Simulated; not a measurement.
Orbital-resolved density of states of LaB$_{2}$Ir$_{3}$

```
CELL_PARAMETERS angstrom
5.54300 0.00000 0.00000
-2.77150 4.80038 0.00000
0.00000 0.00000 3.11600
ATOMIC_POSITIONS crystal
La 0.00000 0.00000 0.00000
B 0.33333 0.66667 0.00000
B 0.66667 0.33333 0.00000
Ir 0.50000 0.00000 0.50000
Ir 0.50000 0.50000 0.50000
Ir 0.00000 0.50000 0.50000
```

Atoms are numbered in the order listed.

The cell is COD entry 1510723, as deposited and not checked against the literature; nothing was relaxed.

Spin–orbit coupling is left out, though it moves levels of the heavy atoms by tenths of an eV or more.

These are results of an electronic-structure code, DFT, PBE, all-electron LAPW, scalar-relativistic, not measurements.

Numerical set-up: a Γ-centred 7×7×10 k mesh, Fermi–Dirac smearing of 0.05 eV, basis error target 1 meV/atom, no spin polarisation.

States per eV for one atom of each kind, in 0.4 eV bins named by their centres, from the Fermi level, projected on a minimal set of Löwdin-orthogonalised atomic shells; orbitals are real harmonics on the Cartesian axes, equal curves share a column, and empty bins are left out, as is all above 5.2 eV, near the top of the computed bands.

La1 4f:

```
# E all fz3 fxz2=fyz2 fz(x2-y2)=fxyz fx(x2-3y2) fy(3x2-y2)
-6.7 0.01 0.00 0.00 0.00 0.00 0.00
-6.3 0.01 0.00 0.00 0.00 0.00 0.00
-5.9 0.01 0.00 0.00 0.00 0.00 0.00
-5.5 0.01 0.00 0.00 0.00 0.00 0.00
-5.1 0.03 0.00 0.00 0.00 0.00 0.01
-4.7 0.02 0.00 0.01 0.00 0.00 0.01
-4.3 0.02 0.00 0.01 0.00 0.00 0.00
-3.9 0.03 0.01 0.01 0.00 0.00 0.00
-3.5 0.03 0.00 0.01 0.00 0.00 0.00
-3.1 0.02 0.00 0.00 0.00 0.00 0.00
-2.7 0.05 0.01 0.01 0.01 0.00 0.00
-2.3 0.08 0.02 0.01 0.01 0.02 0.00
-1.9 0.10 0.02 0.01 0.02 0.03 0.00
-1.5 0.10 0.01 0.00 0.02 0.04 0.00
-1.1 0.06 0.00 0.00 0.02 0.02 0.00
-0.7 0.06 0.01 0.00 0.02 0.01 0.00
-0.3 0.07 0.02 0.01 0.01 0.01 0.00
0.1 0.07 0.02 0.00 0.02 0.00 0.00
0.5 0.10 0.05 0.01 0.01 0.00 0.00
0.9 0.14 0.08 0.01 0.01 0.01 0.00
1.3 0.28 0.18 0.02 0.02 0.02 0.01
1.7 0.77 0.42 0.08 0.06 0.05 0.02
2.1 1.70 0.35 0.43 0.15 0.09 0.09
2.5 4.78 0.76 1.43 0.43 0.16 0.13
2.9 12.14 1.02 0.71 2.34 2.31 2.70
3.3 11.04 0.77 1.83 1.50 1.87 1.75
3.7 1.46 0.74 0.08 0.17 0.15 0.06
4.1 0.40 0.25 0.03 0.01 0.03 0.04
4.5 0.28 0.07 0.05 0.02 0.03 0.03
4.9 0.30 0.03 0.10 0.01 0.02 0.02
```

La1 5d:

```
# E all dz2 dxz=dyz dx2-y2=dxy
-11.1 0.01 0.01 0.00 0.00
-10.7 0.01 0.01 0.00 0.00
-10.3 0.02 0.01 0.00 0.00
-9.9 0.02 0.01 0.00 0.00
-9.5 0.08 0.01 0.00 0.03
-9.1 0.18 0.01 0.00 0.08
-8.7 0.06 0.00 0.01 0.03
-8.3 0.03 0.00 0.00 0.01
-7.9 0.01 0.00 0.00 0.00
-7.5 0.03 0.01 0.01 0.00
-7.1 0.06 0.01 0.00 0.02
-6.7 0.10 0.01 0.01 0.04
-6.3 0.10 0.02 0.01 0.03
-5.9 0.09 0.02 0.01 0.02
-5.5 0.19 0.11 0.02 0.03
-5.1 0.17 0.02 0.02 0.05
-4.7 0.38 0.01 0.13 0.05
-4.3 0.29 0.01 0.11 0.02
-3.9 0.41 0.02 0.16 0.04
-3.5 0.35 0.02 0.12 0.04
-3.1 0.30 0.01 0.07 0.07
-2.7 0.47 0.01 0.13 0.10
-2.3 0.51 0.01 0.12 0.13
-1.9 0.48 0.01 0.12 0.12
-1.5 0.25 0.01 0.05 0.07
-1.1 0.16 0.00 0.05 0.03
-0.7 0.30 0.00 0.13 0.02
-0.3 0.31 0.00 0.14 0.02
0.1 0.30 0.15 0.06 0.01
0.5 0.71 0.59 0.04 0.02
0.9 0.51 0.36 0.05 0.02
1.3 0.56 0.24 0.13 0.03
1.7 1.12 0.33 0.23 0.16
2.1 0.92 0.04 0.19 0.25
2.5 0.64 0.11 0.08 0.19
2.9 0.41 0.06 0.04 0.13
3.3 0.69 0.05 0.09 0.23
3.7 0.59 0.15 0.08 0.14
4.1 0.46 0.16 0.06 0.08
4.5 0.91 0.11 0.16 0.24
4.9 1.81 0.14 0.32 0.51
```

Ir4 5d:

```
# E all dz2 dxz dyz dx2-y2 dxy
-11.5 0.01 0.00 0.00 0.00 0.01 0.00
-11.1 0.02 0.00 0.00 0.00 0.02 0.00
-10.7 0.03 0.00 0.00 0.00 0.03 0.00
-10.3 0.05 0.00 0.00 0.00 0.04 0.00
-9.9 0.05 0.00 0.00 0.01 0.03 0.00
-9.5 0.17 0.01 0.00 0.11 0.04 0.00
-9.1 0.41 0.02 0.00 0.33 0.06 0.00
-8.7 0.13 0.01 0.00 0.08 0.03 0.00
-8.3 0.05 0.01 0.00 0.03 0.01 0.00
-7.9 0.03 0.00 0.00 0.02 0.00 0.00
-7.5 0.09 0.02 0.00 0.05 0.02 0.00
-7.1 0.13 0.04 0.00 0.05 0.02 0.03
-6.7 0.29 0.11 0.00 0.08 0.03 0.07
-6.3 0.48 0.10 0.02 0.21 0.06 0.10
-5.9 0.61 0.17 0.03 0.21 0.09 0.12
-5.5 1.02 0.26 0.27 0.22 0.09 0.18
-5.1 1.15 0.17 0.17 0.30 0.10 0.42
-4.7 1.58 0.49 0.12 0.20 0.24 0.54
-4.3 0.95 0.28 0.10 0.11 0.19 0.27
-3.9 1.39 0.37 0.17 0.23 0.28 0.34
-3.5 1.22 0.29 0.18 0.22 0.21 0.32
-3.1 0.81 0.14 0.20 0.12 0.14 0.21
-2.7 1.24 0.16 0.34 0.12 0.35 0.28
-2.3 1.92 0.18 0.92 0.33 0.36 0.14
-1.9 2.02 0.19 0.79 0.25 0.61 0.17
-1.5 1.74 0.09 0.65 0.20 0.63 0.16
-1.1 0.84 0.05 0.30 0.13 0.24 0.13
-0.7 0.44 0.09 0.11 0.04 0.13 0.07
-0.3 0.40 0.23 0.06 0.02 0.08 0.02
0.1 0.39 0.28 0.03 0.01 0.06 0.02
0.5 0.31 0.23 0.01 0.01 0.04 0.02
0.9 0.26 0.18 0.01 0.02 0.02 0.03
1.3 0.40 0.13 0.01 0.02 0.02 0.22
1.7 0.68 0.17 0.02 0.03 0.05 0.42
2.1 0.74 0.24 0.02 0.02 0.06 0.40
2.5 0.30 0.10 0.02 0.04 0.04 0.10
2.9 0.21 0.03 0.01 0.05 0.07 0.04
3.3 0.19 0.02 0.07 0.04 0.05 0.02
3.7 0.11 0.01 0.03 0.04 0.03 0.01
4.1 0.06 0.01 0.01 0.03 0.01 0.01
4.5 0.11 0.01 0.03 0.04 0.02 0.01
4.9 0.20 0.01 0.07 0.07 0.04 0.01
```

La1 5p:

```
# E all pz px=py
-11.1 0.01 0.00 0.01
-10.7 0.03 0.00 0.01
-10.3 0.04 0.00 0.02
-9.9 0.03 0.00 0.01
-9.5 0.03 0.00 0.02
-9.1 0.03 0.00 0.02
-8.7 0.02 0.00 0.01
-6.7 0.02 0.00 0.01
-6.3 0.02 0.00 0.01
-5.9 0.02 0.00 0.01
-5.5 0.03 0.00 0.02
-5.1 0.04 0.00 0.02
-4.7 0.06 0.00 0.03
-4.3 0.05 0.01 0.02
-3.9 0.09 0.03 0.03
-3.5 0.07 0.02 0.03
-3.1 0.04 0.00 0.02
-2.7 0.06 0.01 0.02
-2.3 0.05 0.02 0.02
-1.9 0.05 0.02 0.02
-1.5 0.03 0.01 0.01
-1.1 0.01 0.00 0.01
-0.7 0.01 0.00 0.01
-0.3 0.01 0.00 0.00
0.1 0.01 0.00 0.00
0.5 0.01 0.01 0.00
0.9 0.01 0.01 0.00
1.3 0.01 0.01 0.00
1.7 0.03 0.02 0.01
2.1 0.01 0.00 0.01
2.5 0.02 0.02 0.00
2.9 0.03 0.03 0.00
3.3 0.01 0.01 0.00
3.7 0.01 0.01 0.00
4.1 0.01 0.01 0.00
4.5 0.01 0.00 0.00
4.9 0.01 0.00 0.00
```

B2 2p:

```
# E all pz px=py
-11.1 0.01 0.01 0.00
-10.7 0.02 0.01 0.00
-10.3 0.03 0.02 0.01
-9.9 0.04 0.03 0.00
-9.5 0.06 0.04 0.01
-9.1 0.10 0.07 0.01
-8.7 0.08 0.06 0.01
-8.3 0.04 0.03 0.01
-7.9 0.02 0.01 0.00
-7.5 0.06 0.06 0.00
-7.1 0.11 0.05 0.03
-6.7 0.31 0.10 0.11
-6.3 0.53 0.26 0.13
-5.9 0.42 0.24 0.09
-5.5 0.58 0.16 0.21
-5.1 0.52 0.08 0.22
-4.7 0.58 0.13 0.22
-4.3 0.38 0.15 0.12
-3.9 0.44 0.17 0.14
-3.5 0.41 0.10 0.16
-3.1 0.25 0.04 0.10
-2.7 0.11 0.04 0.04
-2.3 0.15 0.04 0.06
-1.9 0.20 0.04 0.08
-1.5 0.22 0.02 0.10
-1.1 0.14 0.01 0.06
-0.7 0.18 0.03 0.07
-0.3 0.24 0.09 0.08
0.1 0.14 0.07 0.04
0.5 0.13 0.07 0.03
0.9 0.18 0.09 0.04
1.3 0.19 0.10 0.05
1.7 0.44 0.10 0.17
2.1 0.53 0.09 0.22
2.5 0.28 0.10 0.09
2.9 0.20 0.09 0.05
3.3 0.23 0.10 0.07
3.7 0.21 0.11 0.05
4.1 0.16 0.04 0.06
4.5 0.32 0.05 0.13
4.9 0.40 0.03 0.18
```

La1 6s:

```
# E all
-11.5 0.02
-11.1 0.03
-10.7 0.03
-10.3 0.02
-9.9 0.01
-9.5 0.01
-9.1 0.01
-7.5 0.01
-7.1 0.01
-6.7 0.02
-6.3 0.03
-5.9 0.03
-5.5 0.08
-5.1 0.03
-4.7 0.06
-4.3 0.05
-3.9 0.08
-3.5 0.10
-3.1 0.04
-2.7 0.05
-2.3 0.05
-1.9 0.05
-1.5 0.04
-1.1 0.03
-0.7 0.04
-0.3 0.07
0.1 0.03
0.5 0.02
0.9 0.02
1.3 0.01
1.7 0.03
2.1 0.01
2.5 0.04
2.9 0.11
3.3 0.03
3.7 0.03
4.1 0.04
4.5 0.04
4.9 0.03
```

B2 2s:

```
# E all
-11.5 0.03
-11.1 0.06
-10.7 0.10
-10.3 0.16
-9.9 0.12
-9.5 0.31
-9.1 0.68
-8.7 0.24
-8.3 0.09
-7.9 0.06
-7.5 0.11
-7.1 0.09
-6.7 0.08
-6.3 0.05
-5.9 0.05
-5.5 0.06
-5.1 0.05
-4.7 0.06
-4.3 0.03
-3.9 0.03
-3.5 0.03
-3.1 0.01
-2.7 0.01
-2.3 0.02
-1.9 0.02
-1.5 0.02
-1.1 0.01
-0.7 0.01
-0.3 0.03
0.1 0.02
0.5 0.02
0.9 0.04
1.3 0.03
1.7 0.04
2.1 0.06
2.5 0.03
2.9 0.07
3.3 0.06
3.7 0.05
4.1 0.05
4.5 0.07
4.9 0.15
```

Ir4 6s:

```
# E all
-11.5 0.03
-11.1 0.05
-10.7 0.07
-10.3 0.09
-9.9 0.06
-9.5 0.09
-9.1 0.12
-8.7 0.06
-8.3 0.02
-7.9 0.01
-7.5 0.01
-7.1 0.02
-6.7 0.06
-6.3 0.10
-5.9 0.06
-5.5 0.05
-5.1 0.03
-4.7 0.04
-4.3 0.03
-3.9 0.06
-3.5 0.05
-3.1 0.03
-2.7 0.07
-2.3 0.07
-1.9 0.05
-1.5 0.03
-1.1 0.01
-0.7 0.01
-0.3 0.03
0.1 0.03
0.5 0.02
0.9 0.01
1.3 0.02
1.7 0.05
2.1 0.05
2.5 0.02
2.9 0.05
3.3 0.02
3.7 0.02
4.5 0.01
4.9 0.01
```

Cost: the run behind this (6 atoms in its input) took 72 s on 2 threads (processor not recorded). The program was a development build.
